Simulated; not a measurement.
Runs of the program on LaBi. It takes space group Fm-3m (No. 225, cubic). Conventional cell: a = 6.565 Å, b = 6.565 Å, c = 6.565 Å, α = 90.00°, β = 90.00°, γ = 90.00°. Around Bi (site symmetry m-3m) lie 6 La at 3.28 Å. La (site symmetry m-3m) is surrounded by 6 Bi at 3.28 Å.

```csv
task,level,cell,k mesh,cutoff (eV),smearing,basis error allowed,mesh quality,gap on the mesh (eV),pressure (GPa),relaxed volume (Å³/atom)
single point,PBE,as given,7 × 7 × 7,164,gaussian 0.025 eV,0.001 eV/atom,not flagged,none,2.3,-
relaxation of cell and atoms,PBE+D3(BJ),relaxed,7 × 7 × 7,-,fermi-dirac 0.05 eV,0.001 eV/atom,not flagged,-,0.0,35.53
phonons,LDA,as given,5 × 5 × 5,175,fermi-dirac 0.05 eV,0.001 eV/atom,coarse,none,-,-
relaxation of cell and atoms,revPBE+D3(BJ),relaxed,7 × 7 × 7,-,fermi-dirac 0.05 eV,0.001 eV/atom,not flagged,-,0.0,(a)
single point,PBE,as given,4 × 4 × 4,139,fermi-dirac 0.04 eV,0.004 eV/atom,coarse,none,2.4,-
relaxation of cell and atoms,PBEsol,relaxed,7 × 7 × 7,-,fermi-dirac 0.05 eV,0.001 eV/atom,not flagged,-,0.0,35.27
single point,PBE,as given,7 × 7 × 7,164,gaussian 0.013 eV,0.001 eV/atom,not flagged,none,2.3,-
```

Alike in all rows: potentials or basis all-electron LAPW, scalar-relativistic; no spin polarisation.

Problem. Estimate the missing entries.

Solution. (a) 35.17.

Caveats: some runs use coarse meshes; spin-orbit coupling is left out, which moves the levels of the heavy elements; the k mesh is thin for a metal, which can move the energy by tens of meV per atom (some runs); a metal's response needs a denser mesh (some runs).

A k mesh can miss the band edges, and the runs leave out spin-orbit coupling on Bi, La.

A gap of «none» marks a metal or a gap under the smearing width.

Wall times: PBE single point (3 runs, 2 atoms), 1.2 to 2.8 s each; PBE+D3(BJ) cell relaxation (2 atoms), 6.5 s; PBEsol cell relaxation (2 atoms), 6.6 s; revPBE+D3(BJ) cell relaxation (2 atoms), 6.9 s; LDA phonon run, 8.5 s. They ran on 2 threads of Intel Xeon 6975P-C (Granite Rapids). Launch command: `dft run input.yaml --threads 2 --pin off --max-ram 6144MiB --backend cpu --events-out ev --progress --plain --runs-dir out`. This isn't a like-for-like benchmark. The hosts were shared with other jobs. The program was a development build.
